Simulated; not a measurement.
## Charge transition levels of the O vacancy in SiO$_{2}$, term by term

Method: DFT PBE, scalar-relativistic, plane waves, PAW. Run with 420 eV cutoff, 2×2×2 k-mesh, Gaussian smearing of 0.01 eV, collinear spin in charge +1 alone.

Host crystal, relaxed:

```
Si O
1.0
     2.55106   -4.39526    0.00695
     2.55106    4.39526    0.00695
    -0.21882    0.00000    8.41931
Si O
4 8
Direct
  0.77502 0.37457 0.71186
  0.44127 0.71230 0.83731
  0.37457 0.77502 0.21186
  0.71230 0.44127 0.33731
  0.44563 0.79059 0.02439
  0.58827 0.67725 0.31064
  0.44824 0.10742 0.27713
  0.79059 0.44563 0.52439
  0.10742 0.44824 0.77713
  0.53702 0.01682 0.73637
  0.67725 0.58827 0.81064
  0.01682 0.53702 0.23637
```

The O vacancy was set at (0.446, 0.791, 0.024) of the host cell, in a supercell of 36 sites (566 Å³), relaxed at fixed cell in each charge q. In charges +1, 0 some atom moved by up to 0.8 Å, so the relaxed defect can differ in kind from the start: near the site, 2 Si at 1.62 Å became 1 Si at 1.53 Å, 1 Si at 1.55 Å, 1 O at 2.33 Å, 1 O at 2.37 Å, 1 O at 2.42 Å, 1 O at 2.43 Å, 1 O at 2.56 Å, 1 O at 2.65 Å (charge +1); 1 Si at 1.25 Å, 1 Si at 1.28 Å, 1 O at 2.28 Å, 1 O at 2.29 Å, 1 O at 2.39 Å, 1 O at 2.41 Å, 1 O at 2.52 Å, 1 O at 2.57 Å (charge 0). The host's Kohn–Sham gap is 5.55 eV and its static dielectric constant 4.0 (mean). For each charge: the supercell's free energy over the neutral one with q electrons exchanged at the valence band top, F(q) − F(0) + qE_v; the image-charge term; and the term that aligns the potential far from the defect with the host's.

| q | F(q) − F(0) + qE_v (eV) | image charge (eV) | alignment (eV) |
| --- | --- | --- | --- |
| +1 | -0.625 | 0.631 | -0.256 |
| 0 | 0.000 | 0.000 | 0.000 |

Problem. Add the terms and find the levels between neighbouring charges, ε(q/q′) = [A(q′) − A(q)]/(q − q′), with and without the two corrections.

Solution. A(q): -0.250 eV for +1, 0.000 eV for 0.
```json
{"level": "(+1/0)", "corrected (eV over E_v)": "0.25", "uncorrected (eV)": "0.62"}
```

As a check, a point charge in a simple cubic cell of this volume has q²αe²/(2εL) = 0.622 q² eV (e² = 14.40 eV Å, α = 2.837, L = 8.27 Å); the shape of the real cell can change it somewhat. The term grows as q², so it pushes donor levels down and acceptor levels up.

Problem. Which of these charges is lowest with the Fermi level at the valence band top, at mid-gap and at the conduction band bottom?

Solution. The line A(q) + qE_F that lies lowest gives the charge: +1 at E_F = 0.00 eV, 0 at E_F = 2.77 eV, 0 at E_F = 5.55 eV. Charges beyond those computed could lie lower near the band edges.

Problem. The neutral defect forms at 5.03 eV with atoms taken from and returned to the elements. What are the formation energies at those three Fermi levels, and what share of sites would hold the defect at 1200 K with E_F at mid-gap, if the host still stood at that temperature?

Solution. E_f = E_f(0) + A(q) + qE_F = 4.78, 5.03, 5.03 eV. In the dilute limit the share is exp(−E_f/k_BT) = exp(−5.026/0.1034) = 7.8×10⁻²², leaving out degeneracy and vibrational entropy. This is the O-rich limit; a poorer supply of O lowers E_f, in a binary host by up to its heat of formation per O atom. The small cell and the narrow Kohn–Sham gap leave errors of tenths of an eV or more, which change the share by orders of magnitude.

This form isn't the usual stable structure of the compound.

1 further run of this set didn't finish or converge.

Time and hardware: 5 of the runs behind this (inputs of 2 to 36 atoms) took 1.4 s to 3.4 min of wall time each (median 39 s), on 1 to 4 threads (processor not recorded). Among them: PBE single point (36 atoms), 6 s on 4 threads; PBE relaxation (2 runs, 35 atoms), 90 s to 3.4 min each on 4 threads. The times give a sense of scale, and aren't a controlled comparison. The program was a development build.
